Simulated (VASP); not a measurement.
The system is Mn3ZnN.

```xyz
5
Lattice="3.9020 0.0000 0.0000 0.0000 3.9020 0.0000 0.0000 0.0000 3.9020" Properties=species:S:1:pos:R:3 pbc="T T T"
Zn    0.0000    0.0000    0.0000
Mn    1.9510    1.9510    0.0000
Mn    0.0000    1.9510    1.9510
Mn    1.9510    0.0000    1.9510
N     1.9510    1.9510    1.9510
```

- Program: VASP 6.6.1
- Task: relaxation of cell and atoms
- Functional: revPBE
- Potentials or basis: VASP PAW PBE potentials, release 64 (Zn, Mn, N)
- Cutoff: 580 eV
- k mesh: 7 × 7 × 7
- Occupations: gaussian, width 0.05 eV
- Spin: collinear spin, ferromagnetic start
- Starting moments: [0.0, 4.0, 4.0, 4.0, 0.0] μB
- Hubbard terms: Mn d U = 8 eV

At the start: pressure 46.3 GPa; volume 11.88 Å³/atom.

Question: Where does the relaxation end?

Answer: Over 4 steps the energy falls by 569.7 meV/atom and the volume is 17.16 Å³/atom (+44.4 %); space group Pm-3m (No. 221, to 0.05 Å); moment 13.88 μB per cell.

The path:
```tsv
step	energy change (eV)	largest force (eV/Å)	pressure (GPa)	volume (Å³)
1	0.0000	0.0000	46.34	59.41
2	-2.6958	0.0000	-5.42	94.13
3	-2.8465	0.0000	0.78	84.76
4	-2.8487	0.0000	-0.09	85.80
```

Final structure:
```cif
data_structure
_symmetry_space_group_name_H-M 'P 1'
_symmetry_Int_Tables_number 1
_cell_length_a 4.4105
_cell_length_b 4.4105
_cell_length_c 4.4105
_cell_angle_alpha 90.000
_cell_angle_beta 90.000
_cell_angle_gamma 90.000
_cell_volume 85.80
loop_
_atom_site_label
_atom_site_type_symbol
_atom_site_fract_x
_atom_site_fract_y
_atom_site_fract_z
_atom_site_occupancy
Zn1 Zn 0.00000 0.00000 0.00000 1
Mn1 Mn 0.50000 0.50000 0.00000 1
Mn2 Mn 0.00000 0.50000 0.50000 1
Mn3 Mn 0.50000 0.00000 0.50000 1
N1 N 0.50000 0.50000 0.50000 1
```

Caveat: the electronic state changed during the relaxation; the volume moved by over 15 % at a fixed basis, so the end points are rough; the PAW data sets were made with another functional, which shifts forces and pressure a little; the volume moved by +44 % from the deposited cell, more than functionals usually miss; only a ferromagnetic start was run, and an antiferromagnetic order may lie lower in energy.

Run time: the revPBE+U cell relaxation behind this (5 atoms in its input) took 3.4 min of wall time on one MPI rank of Intel Xeon Platinum 8488C (Sapphire Rapids). The host was shared, so the time is rough.
